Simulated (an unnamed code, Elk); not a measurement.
# What spin–orbit coupling does to the bands of NbN

```xyz
4
Lattice="2.9670 0.0000 0.0000 -1.4835 2.5695 0.0000 0.0000 0.0000 5.5380" Properties=species:S:1:pos:R:3 pbc="T T T"
Nb    0.0000    1.7130    1.3845
Nb    1.4835    0.8565    4.1535
N     0.0000    0.0000    0.0000
N     0.0000    0.0000    2.7690
```

Atoms are numbered in the order listed.

The cell comes from COD entry 1539168, which wasn't checked; take it as a given geometry.

Levels of theory: DFT, PBE, all-electron APW+lo, Dirac cores, scalar-relativistic bands (Elk 11.2.3 with local patches); DFT, PBE, all-electron APW+lo, Dirac cores, scalar-relativistic bands with second-variational spin-orbit coupling (Elk 11.2.3 with local patches).

The runs use a Γ-centred 11×11×5 k mesh, Fermi–Dirac smearing of 0.0272 eV, R·Kmax = 8 on the mean sphere radius, lmax = 10, no spin polarisation; the unnamed code's LAPW agrees with Elk's plain run of this crystal in finding no gap (where the two part, Elk's levels and gaps are left out).

Levels between -4 and 3 eV, each run counted from its own valence-band top where it has a gap, else its Fermi level. Scalar levels are listed once for both spins; with the coupling every spinor state is counted. Levels near the edges of the range can cross them.

(1) At Γ (0.000, 0.000, 0.000) the scalar-relativistic levels are -2.91, -2.76, -1.06 (×2), 0.33 (×2), 0.64, 2.58. What are they with spin–orbit coupling?

(2) At H (0.333, 0.333, 0.500) the scalar-relativistic levels are -0.65 (×2), 1.72 (×2). What are they with spin–orbit coupling?

(3) At A (0.000, 0.000, 0.500) the scalar-relativistic levels are -0.05 (×2), 0.67 (×4), 2.91 (×4). What are they with spin–orbit coupling?

Answers

(1) -2.91 (×2), -2.76 (×2), -1.14 (×2), -0.99 (×2), 0.29 (×2), 0.37 (×2), 0.64 (×2), 2.58 (×2).

(2) -0.69 (×2), -0.60 (×2), 1.71 (×4).

(3) -0.05 (×4), 0.63 (×4), 0.70 (×4), 2.89 (×4), 2.94 (×4).

Wall-clock with 4 atoms in the input: unnamed code, 1.7 min, on one thread of Arm Neoverse V1. Time covers all that its run computed. The hosts were shared, and the unnamed code was a development build.
